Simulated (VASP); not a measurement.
# V (Im-3m) in VASP: further runs

The runs below take V through density of states, electric field gradients, with r2SCAN+U, LDA+U, PBEsol+U.

All numbers are computed with VASP 6.6.1; they aren't measurements. Logs are shortened: lines on timing, memory, paths and dates and some standing lists are left out, and cuts for length are marked.

## (1) Starting point

The structure is cubic, space group Im-3m (No. 229). The conventional cell has a = 3.029 Å, b = 3.029 Å, c = 3.029 Å, α = 90.00°, β = 90.00°, γ = 90.00°. V (site symmetry m-3m) has 8 V at 2.62 Å as nearest neighbours.

## (2) Density of states, r2SCAN+U, collinear spin, random start

Contents of INCAR:

```
PREC = Accurate
ENCUT = 450
EDIFF = 1E-6
ISMEAR = -5
SIGMA = 0.05
LREAL = Auto
LASPH = True
NELM = 150
ALGO = Normal
ISIF = 2
LWAVE = False
LCHARG = False
ISPIN = 2
MAGMOM = 1.87
LORBIT = 11
LMAXMIX = 4
LDAU = True
LDAUTYPE = 2
LDAUL = 2
LDAUU = 4.5
LDAUJ = 0
LDAUPRINT = 1
METAGGA = R2SCAN
LMIXTAU = True
NBANDS = 16
NELMIN = 8
NEDOS = 2001
```

Contents of KPOINTS:

```
regular mesh
0
Gamma
  12 12 12
```

Contents of POSCAR:

```
V
1.0
   -1.5143500000      1.5143500000      1.5143500000
    1.5143500000     -1.5143500000      1.5143500000
    1.5143500000      1.5143500000     -1.5143500000
V
1
Direct
    0.0000000000      0.0000000000      0.0000000000
```

Potentials or basis: VASP PAW PBE potentials, release 64 (V_sv).

Started as:

```
> cat potpaw_PBE.64/V_sv/POTCAR > POTCAR
> mpirun -np 1 vasp_std > vasp.out
```

OUTCAR:

```text
PREC = Accurate
   ENCUT = 450
   EDIFF = 1E-6
   ISMEAR = -5
   LREAL = Auto
   LASPH = True
   NELM = 150
   ISIF = 2
   ISPIN = 2
   LORBIT = 11
   METAGGA = R2SCAN
   NELMIN = 8

 ion  position               nearest neighbor table
   1  0.000  0.000  0.000-

  LATTYP: Found a body centered cubic cell.
 ALAT       =     3.0287000000

  Lattice vectors:

 A1 = (  -1.5143500000,   1.5143500000,   1.5143500000)
 A2 = (   1.5143500000,  -1.5143500000,   1.5143500000)
 A3 = (   1.5143500000,   1.5143500000,  -1.5143500000)

Analysis of symmetry for initial positions (statically):
=====================================================================
 Subroutine PRICEL returns:
 Original cell was already a primitive cell.

 Routine SETGRP: Setting up the symmetry group for a
 body centered cubic supercell.

 Subroutine GETGRP returns: Found 48 space group operations
[... 9 lines left out ...]

 Routine SETGRP: Setting up the symmetry group for a
 body centered cubic supercell.

 Subroutine GETGRP returns: Found 48 space group operations
[... 9 lines left out ...]

 Routine SETGRP: Setting up the symmetry group for a
 body centered cubic supercell.

 Subroutine GETGRP returns: Found 48 space group operations
 (whereof 48 operations were pure point group operations)
 out of a pool of 48 trial point group operations.

The overall configuration has the point symmetry O_h .

 Subroutine INISYM returns: Found 48 space group operations
[... 5 lines left out ...]
                                     Primitive cell

  volume of cell :      13.8912

  direct lattice vectors                    reciprocal lattice vectors
    -1.514350000  1.514350000  1.514350000     0.000000000  0.330174662  0.330174662
     1.514350000 -1.514350000  1.514350000     0.330174662  0.000000000  0.330174662
     1.514350000  1.514350000 -1.514350000     0.330174662  0.330174662  0.000000000

  length of vectors
     2.622931140  2.622931140  2.622931140     0.466937486  0.466937486  0.466937486
[... 1109 lines left out ...]

 total charge

# of ion       s       p       d       tot
------------------------------------------
    1        2.340   6.278   2.933  11.550

 magnetization (x)

# of ion       s       p       d       tot
------------------------------------------
    1        0.013   0.041   1.603   1.656

  FORCE on cell =-STRESS in cart. coord.  units (eV):
  Direction    XX          YY          ZZ          XY          YZ          ZX
  --------------------------------------------------------------------------------------
  -------------------------------------------------------------------------------------
  Total        2.9816833      2.9816833      2.9816833      0.0000000     -0.0000000     -0.0000000
  in kB      343.9008999    343.9008999    343.9008999      0.0000000     -0.0000000     -0.0000000
  external PRESSURE =     343.9008999 kB  Pullay stress =       0.0000000 kB

 VOLUME and BASIS-vectors are now :
 -----------------------------------------------------------------------------
  energy-cutoff  :      450.00
  volume of cell :       13.89
      direct lattice vectors                 reciprocal lattice vectors
    -1.514350000  1.514350000  1.514350000     0.000000000  0.330174662  0.330174662
     1.514350000 -1.514350000  1.514350000     0.330174662  0.000000000  0.330174662
     1.514350000  1.514350000 -1.514350000     0.330174662  0.330174662  0.000000000

  length of vectors
     2.622931140  2.622931140  2.622931140     0.466937486  0.466937486  0.466937486

 FORCES acting on ions
    electron-ion (+dipol)            ewald-force                    non-local-force                 convergence-correction
 -----------------------------------------------------------------------------------------------
   -.368E-14 -.733E-14 0.968E-14   -.543E-14 0.225E-14 0.229E-14   -.635E-21 0.635E-21 -.635E-21   0.187E-13 -.725E-15 0.223E-14
 -----------------------------------------------------------------------------------------------
   -.368E-14 -.733E-14 0.968E-14   -.543E-14 0.225E-14 0.229E-14   -.635E-21 0.635E-21 -.635E-21   0.187E-13 -.725E-15 0.223E-14

 POSITION                                       TOTAL-FORCE (eV/Angst)
 -----------------------------------------------------------------------------------
      0.00000      0.00000      0.00000        -0.000000      0.000000      0.000000
 -----------------------------------------------------------------------------------
    total drift:                                0.000000     -0.000000      0.000000

--------------------------------------------------------------------------------------------------------

  FREE ENERGIE OF THE ION-ELECTRON SYSTEM (eV)
  ---------------------------------------------------
  free  energy   TOTEN  =        -9.9764970814 eV

  energy  without entropy=       -9.9764970814  energy(sigma->0) =       -9.97649708

--------------------------------------------------------------------------------------------------------

--------------------------------------------------------------------------------------------------------

 -----------------------------------------------------------------------------
|                                                                             |
|           W    W    AA    RRRRR   N    N  II  N    N   GGGG   !!!           |
|           W    W   A  A   R    R  NN   N  II  NN   N  G    G  !!!           |
|           W    W  A    A  R    R  N N  N  II  N N  N  G       !!!           |
|           W WW W  AAAAAA  RRRRR   N  N N  II  N  N N  G  GGG   !            |
|           WW  WW  A    A  R   R   N   NN  II  N   NN  G    G                |
|           W    W  A    A  R    R  N    N  II  N    N   GGGG   !!!           |
|                                                                             |
|     Tetrahedron method does not include variations of the Fermi             |
|     occupations, so forces and stress will be inaccurate. We suggest        |
|     using a different smearing scheme ISMEAR = 1 or 2 for metals in         |
|     relaxations.                                                            |
|                                                                             |
 -----------------------------------------------------------------------------

 total charge

# of ion       s       p       d       tot
------------------------------------------
    1        2.340   6.278   2.933  11.550

 magnetization (x)

# of ion       s       p       d       tot
------------------------------------------
    1        0.013   0.041   1.603   1.656

 BZINTS: Fermi energy:   10.502849;   13.000000 electrons
         Band energy:-0.249864E+03;  BLOECHL correction:   -0.040816

=======================================================================
```

stdout:

```text
POSCAR found type information on POSCAR V
 POSCAR found :  1 types and       1 ions
 scaLAPACK will be used
 -----------------------------------------------------------------------------
[... 34 lines left out ...]
|     Tetrahedron method does not include variations of the Fermi             |
|     occupations, so forces and stress will be inaccurate. We suggest        |
|     using a different smearing scheme ISMEAR = 1 or 2 for metals in         |
|     relaxations.                                                            |
|                                                                             |
 -----------------------------------------------------------------------------
```

Run time: 2.8 min. Hardware: 1 thread of Intel Xeon Platinum 8259CL at 2.50GHz (Skylake/Cascade Lake), shared host; peak memory 0.15 GiB.

Results:

```yaml
Free_energy: -9.9765 eV
Pressure: 34.4 GPa
Band_gap_on_the_k_mesh: none (metal or under the smearing width)
Net_moment: 1.75 μB per cell
Site_moments: V +1.66 μB
Valence_electrons_inside_the_program's_atomic_spheres: V 11.55
```

States per cell in windows of 1 eV (zero at the Fermi level; states under -8 eV left out):
| from (eV) | up | down | V1_d_up | V1_d_down | V1_p_up | V1_p_down | V1_s_up | V1_s_down |
| --- | --- | --- | --- | --- | --- | --- | --- | --- |
| -8.0 | 0.03 | 0.01 | 0.00 | 0.00 | 0.00 | 0.00 | 0.02 | 0.01 |
| -7.0 | 0.07 | 0.04 | 0.01 | 0.00 | 0.00 | 0.00 | 0.03 | 0.02 |
| -6.0 | 0.20 | 0.06 | 0.07 | 0.00 | 0.01 | 0.01 | 0.05 | 0.02 |
| -5.0 | 0.56 | 0.10 | 0.35 | 0.01 | 0.02 | 0.01 | 0.05 | 0.03 |
| -4.0 | 0.88 | 0.18 | 0.68 | 0.04 | 0.03 | 0.02 | 0.02 | 0.04 |
| -3.0 | 0.89 | 0.50 | 0.63 | 0.23 | 0.06 | 0.03 | 0.01 | 0.04 |
| -2.0 | 0.43 | 0.31 | 0.27 | 0.17 | 0.05 | 0.03 | 0.01 | 0.01 |
| -1.0 | 0.31 | 0.40 | 0.25 | 0.21 | 0.01 | 0.05 | 0.00 | 0.00 |
| 0.0 | 0.57 | 0.50 | 0.51 | 0.31 | 0.01 | 0.04 | 0.00 | 0.00 |
| 1.0 | 0.50 | 0.51 | 0.43 | 0.41 | 0.01 | 0.01 | 0.00 | 0.00 |
| 2.0 | 0.49 | 0.34 | 0.43 | 0.29 | 0.01 | 0.01 | 0.00 | 0.00 |
| 3.0 | 0.59 | 1.54 | 0.53 | 1.38 | 0.01 | 0.03 | 0.01 | 0.02 |
| 4.0 | 0.25 | 0.46 | 0.17 | 0.38 | 0.03 | 0.03 | 0.01 | 0.01 |
| 5.0 | 0.14 | 0.32 | 0.07 | 0.27 | 0.03 | 0.02 | 0.01 | 0.00 |
| 6.0 | 0.09 | 0.35 | 0.04 | 0.31 | 0.02 | 0.02 | 0.00 | 0.00 |
| 7.0 | 0.03 | 0.21 | 0.01 | 0.16 | 0.01 | 0.02 | 0.00 | 0.00 |

Eigenvalues of the final occupation matrices:
```csv
site,spin,trace,eigenvalues
site 1 d,1,2.28,0.14 0.14 0.66 0.66 0.66
site 1 d,2,0.67,0.06 0.06 0.06 0.25 0.25
```

Caveat: the pressure on the cell as given is tens of GPa; the PAW data sets were made with another functional, which shifts forces and pressure a little; the U is typed as a test and isn't derived for this compound; tetrahedron occupations give inexact forces and stress in metals. The state reached can hang on the start; a lower one may exist.

## (3) Electric field gradients, LDA+U, collinear spin, random start (volume scaled by 1.08)

Contents of INCAR:

```
SYSTEM = V
ALGO = Fast ; EDIFF = 1E-8
ENCUT = 520 ; ISIF = 2
ISMEAR = -5 ; ISPIN = 2
LASPH = .TRUE. ; LCHARG = .FALSE.
LDAU = .TRUE. ; LDAUJ = 0.5
LDAUL = 2 ; LDAUPRINT = 1
LDAUTYPE = 2 ; LDAUU = 3
LEFG = .TRUE. ; LMAXMIX = 4
LORBIT = 11 ; LREAL = .FALSE.
LWAVE = .FALSE. ; MAGMOM = 1.18
NBANDS = 10 ; NELM = 150
PREC = Accurate ; SIGMA = 0.05
```

Contents of KPOINTS:

```
k-points
0
G
  12 12 12
  0 0 0
```

Contents of POSCAR:

```
V
1.0
   -1.5537012449      1.5537012449      1.5537012449
    1.5537012449     -1.5537012449      1.5537012449
    1.5537012449      1.5537012449     -1.5537012449
V
1
Cartesian
    0.0000000000      0.0000000000      0.0000000000
```

Potentials or basis: VASP PAW LDA potentials, release 64 (V_sv).

Started as:

```
> cat potpaw_LDA.64/V_sv/POTCAR > POTCAR
> mpirun -np 1 vasp_std > vasp.out
```

OUTCAR:

```text
SYSTEM = V
   EDIFF = 1E-8
   ENCUT = 520
   ISIF = 2
   ISMEAR = -5
   ISPIN = 2
   LASPH = .TRUE.
   LORBIT = 11
   LREAL = .FALSE.
   NELM = 150
   PREC = Accurate

 ion  position               nearest neighbor table
   1  0.000  0.000  0.000-

  LATTYP: Found a body centered cubic cell.
 ALAT       =     3.1074024898

  Lattice vectors:

 A1 = (  -1.5537012449,   1.5537012449,   1.5537012449)
 A2 = (   1.5537012449,  -1.5537012449,   1.5537012449)
 A3 = (   1.5537012449,   1.5537012449,  -1.5537012449)

[... 956 lines left out ...]
   1       0.000       0.000       1.000
----------------------------------------------------------------------

--------------------------------------------------------------------------------------------------------

 -----------------------------------------------------------------------------
|                                                                             |
|           W    W    AA    RRRRR   N    N  II  N    N   GGGG   !!!           |
|           W    W   A  A   R    R  NN   N  II  NN   N  G    G  !!!           |
|           W    W  A    A  R    R  N N  N  II  N N  N  G       !!!           |
|           W WW W  AAAAAA  RRRRR   N  N N  II  N  N N  G  GGG   !            |
|           WW  WW  A    A  R   R   N   NN  II  N   NN  G    G                |
|           W    W  A    A  R    R  N    N  II  N    N   GGGG   !!!           |
|                                                                             |
|     Tetrahedron method does not include variations of the Fermi             |
|     occupations, so forces and stress will be inaccurate. We suggest        |
|     using a different smearing scheme ISMEAR = 1 or 2 for metals in         |
|     relaxations.                                                            |
|                                                                             |
 -----------------------------------------------------------------------------

 total charge

# of ion       s       p       d       tot
------------------------------------------
    1        2.325   6.205   2.941  11.471

 magnetization (x)

# of ion       s       p       d       tot
------------------------------------------
    1        0.002   0.032   0.557   0.591

 BZINTS: Fermi energy:    8.523150;   13.000000 electrons
         Band energy:-0.250518E+03;  BLOECHL correction:   -0.029696

=======================================================================
```

OSZICAR:

```text
N       E                     dE             d eps       ncg     rms          rms(c)
DAV:   1     0.878190915820E+02    0.87819E+02   -0.73331E+03  2880   0.140E+03
DAV:   2    -0.725575623478E+01   -0.95075E+02   -0.93353E+02  2944   0.365E+02
[... 15 lines left out ...]
RMM:  18    -0.712715674257E+01   -0.30482E-06   -0.52625E-09  1546   0.129E-03    0.197E-04
RMM:  19    -0.712715692575E+01   -0.18318E-06   -0.10648E-09  1440   0.513E-04    0.591E-05
RMM:  20    -0.712715696247E+01   -0.36716E-07   -0.16826E-10   832   0.239E-04    0.285E-05
RMM:  21    -0.712715691848E+01    0.43987E-07   -0.98101E-11   640   0.198E-04    0.105E-05
RMM:  22    -0.712715692920E+01   -0.10717E-07   -0.88794E-12   115   0.126E-04    0.463E-06
RMM:  23    -0.712715693059E+01   -0.13938E-08    0.00000E+00    41   0.117E-04
   1 F= -.71271569E+01 E0= -.71271569E+01  d E =0.000000E+00  mag=     0.6979
```

stdout:

```text
POSCAR found type information on POSCAR V
 POSCAR found :  1 types and       1 ions
 scaLAPACK will be used
 LDA part: xc-table for (Slater(with rela. corr.)+CA(PZ))
 , standard interpolation
 POSCAR, INCAR and KPOINTS ok, starting setup
 FFT: planning ... GRIDC
 FFT: planning ... GRID_SOFT
 FFT: planning ... GRID
 WAVECAR not read
 entering main loop
ion   1

 -----------------------------------------------------------------------------
|                                                                             |
|           W    W    AA    RRRRR   N    N  II  N    N   GGGG   !!!           |
|           W    W   A  A   R    R  NN   N  II  NN   N  G    G  !!!           |
|           W    W  A    A  R    R  N N  N  II  N N  N  G       !!!           |
|           W WW W  AAAAAA  RRRRR   N  N N  II  N  N N  G  GGG   !            |
|           WW  WW  A    A  R   R   N   NN  II  N   NN  G    G                |
|           W    W  A    A  R    R  N    N  II  N    N   GGGG   !!!           |
|                                                                             |
|     Tetrahedron method does not include variations of the Fermi             |
|     occupations, so forces and stress will be inaccurate. We suggest        |
|     using a different smearing scheme ISMEAR = 1 or 2 for metals in         |
|     relaxations.                                                            |
|                                                                             |
 -----------------------------------------------------------------------------
```

It took 29 s on 1 thread of Intel Xeon Platinum 8259CL at 2.50GHz (Skylake/Cascade Lake), shared host; peak memory 0.14 GiB.

Results:

```
Free energy                                           : -7.1272 eV
Pressure                                              : -19.7 GPa
Band gap on the k mesh                                : none (metal or under the smearing width)
Net moment                                            : 0.70 μB per cell
Site moments                                          : V +0.59 μB
Valence electrons inside the program's atomic spheres : V 11.47
```

Electric field gradients, principal values (V/Å²):
```tsv
atom	Vxx	Vyy	Vzz
1 V	0.000	0.000	0.001
```

Eigenvalues of the final occupation matrices:
```csv
site,spin,trace,eigenvalues
site 1 d,1,1.76,0.23 0.23 0.43 0.43 0.43
site 1 d,2,1.20,0.23 0.23 0.25 0.25 0.25
```

Caveat: the U is typed as a test and isn't derived for this compound; tetrahedron occupations give inexact forces and stress in metals. The state reached can hang on the start; a lower one may exist.

(Part 1 of 2 ends here.)
